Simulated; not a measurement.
## LiHS: S-33 NMR of the central transition

Cell: an entry of the Crystallography Open Database (COD), its atoms then relaxed with PBE in this cell.

```cif
data_LiHS
_symmetry_space_group_name_H-M 'Pmc2_1'
_symmetry_Int_Tables_number 26
_cell_length_a 6.1493
_cell_length_b 3.9379
_cell_length_c 7.8337
_cell_angle_alpha 90.000
_cell_angle_beta 90.000
_cell_angle_gamma 90.000
loop_
_atom_site_label
_atom_site_type_symbol
_atom_site_symmetry_multiplicity
_atom_site_Wyckoff_symbol
_atom_site_fract_x
_atom_site_fract_y
_atom_site_fract_z
Li Li 4 c 0.2497 0.4988 0.7483
H5 H 2 a 0.0000 0.9983 0.4348
H7 H 2 b 0.5000 0.1247 0.9999
S9 S 2 b 0.5000 0.4685 0.9995
S11 S 2 a 0.0000 0.0011 0.2619
```

One atom of each set is listed.

All values are calculated (DFT, PBE, plane waves and PAW, scalar-relativistic, 420 eV cutoff, Γ-centred 5×7×4 k-points, Fermi–Dirac smearing 0.02 eV), not measured.

S-33 has I = 3/2 and Q = -69.40 mb (Pyykkö 2018); at 23.5 T its Larmor frequency is ν₀ = 76.9 MHz. Only the quadrupole interaction is simulated: positions count from each site's isotropic chemical shift, and shift anisotropy, dipolar and J coupling are left out.

(1) Give C_Q, η, the quadrupolar product P_Q = |C_Q|(1 + η²/3)^½, the second-order isotropic shift and the breadth of the pattern (static powder) for each S site.

## Answers

(1) 

```csv
site,first shell,C_Q (MHz),η,P_Q (MHz),δ_QIS (ppm),breadth (kHz)
S9,1 H at 1.35 Å; also 4 Li at 2.49–2.50 Å,-29.8,0.11,29.8,-3761,1651
S11,1 H at 1.35 Å; also 4 Li at 2.50 Å,-29.7,0.13,29.8,-3744,1661
```

δ_QIS = −(ν_Q²/30ν₀²)[I(I+1) − 3/4](1 + η²/3) × 10⁶ ppm with ν_Q = 3|C_Q|/[2I(2I−1)]; it falls as 1/B₀² in ppm, and the breadth as 1/B₀ in kHz.

At S9 and S11 V_zz points along its bond to H (within 1°) in each case.

With ν_Q/ν₀ up to 0.19, terms beyond second order are no longer negligible.

The run behind this (12 atoms in its input) took 48 s of wall time on one thread of Arm Neoverse V1. Command: `dft run input.yaml --threads 1 --pin off --max-ram 2560MiB --backend cpu --events-out ev --progress --plain --runs-dir out`. The host was shared with other jobs. The program was a development build.
